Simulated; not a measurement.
## Ti3In under changes of volume

One of the cells (18.315 Å³/atom); the others are scaled copies at fixed shape and fractional positions:

```xyz
4
Lattice="0.0000 3.3211 3.3211 3.3211 0.0000 3.3211 3.3211 3.3211 0.0000" Properties=species:S:1:pos:R:3 pbc="T T T"
In    3.3211    3.3211    3.3211
Ti    1.6605    1.6605    1.6605
Ti    0.0000    0.0000    0.0000
Ti    4.9816    4.9816    4.9816
```

The cell comes from a database or a generator and needn't be the stable form of this composition.

| Item | Value |
| --- | --- |
| Program | unnamed code |
| Functional | PBEsol |
| Potentials or basis | all-electron LAPW, scalar-relativistic |
| Cutoff | 230 eV (chosen from the basis error) |
| Basis error allowed | 0.001 eV/atom |
| k mesh | 7 × 7 × 7 |
| Occupations | fermi-dirac, width 0.05 eV |
| Spin | no spin polarisation |

```csv
volume (Å³/atom),energy over the lowest point (meV/atom),pressure (GPa)
17.216,0.00,1.3
17.582,0.06,-1.1
17.948,5.42,-3.4
18.315,15.58,-5.3
18.681,30.04,-7.1
19.047,?,?
19.414,70.18,-10.2
```

Problem. What does the run at 19.047 Å³/atom give?

Solution. Energy over the lowest point 48.37 meV/atom; pressure -8.7 GPa.

Worked out: A Birch-Murnaghan fit of order 3 (a polynomial in V^(-2/3)) to the other rows has its minimum at 17.39 Å³/atom with B0 = V·E''(V) = 117 GPa and B' = 4.1. It gives 48.34 meV/atom at 19.047 Å³/atom, against the run's 48.37, and -dE/dV = -8.8 GPa, against -8.7.

Energies are extrapolated to zero smearing.

Time and hardware: 7 timed runs behind this (PBEsol single point; inputs of 4 atoms) needed 8.3 to 9.4 s of wall time each (median 9.2 s), on 2 threads of Arm Neoverse V2. Launch command: `dft run input.yaml --threads 2 --pin off --max-ram 8192MiB --backend cpu --events-out ev --progress --plain --runs-dir out`. The hosts were shared, so the times are rough. The program was a development build.
